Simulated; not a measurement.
LiCl (Fm-3m): G0W0 against its settings

LiCl (Fm-3m) from a database of computed structures, relaxed with r2SCAN; one-shot G0W0 without spin-orbit coupling. The values are computed, spin-unpolarised, and not measurements.

```cif
data_structure
_symmetry_space_group_name_H-M 'P 1'
_symmetry_Int_Tables_number 1
_cell_length_a 3.6148
_cell_length_b 3.6148
_cell_length_c 3.6148
_cell_angle_alpha 60.000
_cell_angle_beta 60.000
_cell_angle_gamma 60.000
_cell_volume 33.40
loop_
_atom_site_label
_atom_site_type_symbol
_atom_site_fract_x
_atom_site_fract_y
_atom_site_fract_z
_atom_site_occupancy
Li1 Li 0.00000 0.00000 0.00000 1
Cl1 Cl 0.50000 0.50000 0.50000 1
```

Gaps are read over the mesh points alone. G0W0 values are finite-basis, finite-mesh values.
```csv
start,potentials,frequency model,mesh,empty bands,screening cutoff (eV),Kohn-Sham gap (eV),G0W0 gap (eV)
PBE,PAW,contour deformation,6×6×6,99,120,6.39,8.81
PBE,PAW,contour deformation,6×6×6,247,220,6.39,8.95
PBE,PAW,contour deformation,6×6×6,454,300,6.39,9.00
HSE06,PAW,contour deformation,6×6×6,247,220,7.79,9.58
r2SCAN,PAW,contour deformation,6×6×6,247,220,7.29,9.41
PBE0,PAW,contour deformation,6×6×6,247,220,8.51,9.79
PBE,PAW,Godby-Needs pole,6×6×6,247,220,6.39,8.88
PBE,PAW,contour deformation,8×8×8,54,80,6.39,8.68
PBE,norm-conserving,contour deformation,6×6×6,247,220,6.39,8.96
```

G0W0 moves the gap on the mesh from 6.39 eV (PBE) to 9.00 eV (direct at Γ). Renormalisation factors Z lie between 0.79 and 0.85.

Raising bands and cutoff together moves the gap by +0.14 eV (120 to 220 eV), then +0.05 eV (220 to 300 eV); the last step is still large, so the basis limit isn't reached. Starting from HSE06 (7.79 eV against PBE's 6.39 eV) gives 9.58 eV, +0.63 eV from G0W0@PBE at the same screening cutoff. Starting from r2SCAN (7.29 eV against PBE's 6.39 eV) gives 9.41 eV, +0.46 eV from G0W0@PBE at the same screening cutoff. Starting from PBE0 (8.51 eV against PBE's 6.39 eV) gives 9.79 eV, +0.84 eV from G0W0@PBE at the same screening cutoff. The Godby-Needs plasmon pole differs from contour deformation by -0.07 eV. Norm-conserving potentials (wave cutoff 1034 eV against 420 eV) shift the quasiparticle gap by +0.01 eV and the PBE gap by 0.00 eV. r2SCAN runs take a wave cutoff of 500 eV.

Cost: 9 timed runs behind this (inputs of 2 atoms) took 5 to 47 s of wall time each (median 17 s), on one NVIDIA H100 GPU, with 2 threads of AMD EPYC 7R13 (Zen 3). The hosts were shared, so the times are rough. The program was a development build.
